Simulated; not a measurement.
BP: strain energy, fitted

BP, P6_3mc, a = 3.200 Å, c = 5.306 Å. This isn't the usual stable structure of the compound. The program: PBE, PAW, 420 eV, Γ-centred 12×12×6 mesh on 4 atoms, Gaussian smearing 0.02 eV; no spin polarisation. Series: strain along c alone, the other axes held, atoms relaxed; x is the strain in per cent. y is the free energy over the unstrained cell, V0 = 11.761 Å³/atom.

```
x (%) y (meV/atom)
 -3.0         15.76
 -2.0          6.86
 -1.0          1.68
  0.0          0.00
  1.0          1.62
  2.0             ?
  3.0         13.92
```

Problem. Fit y = c2 x² + c3 x³ to the other rows, turn c2 into a modulus, and predict the missing energy.

Solution. Least squares on the rows shown. y = 1.6487 x² − 0.034029 x³. In eV per unit strain² c2 is 16.49; this is C33 with relaxed ions (E = ½ C33 V0 ε²): 2 × 16.49 × 160.2 / (11.761) = 449 GPa. At x = 2.0 the fit asked for gives 6.32 meV/atom. The run gave 6.33 meV/atom, so the fit is 0.01 meV/atom too low, a small miss on the scale of the series.

Time and hardware: 14 of the runs behind this (inputs of 4 atoms) took 5.4 to 15 s of wall time each (median 9.2 s), on one thread of Arm Neoverse V1 or Intel Xeon Platinum 8488C (Sapphire Rapids). The hosts were shared with other jobs. The program was a development build.
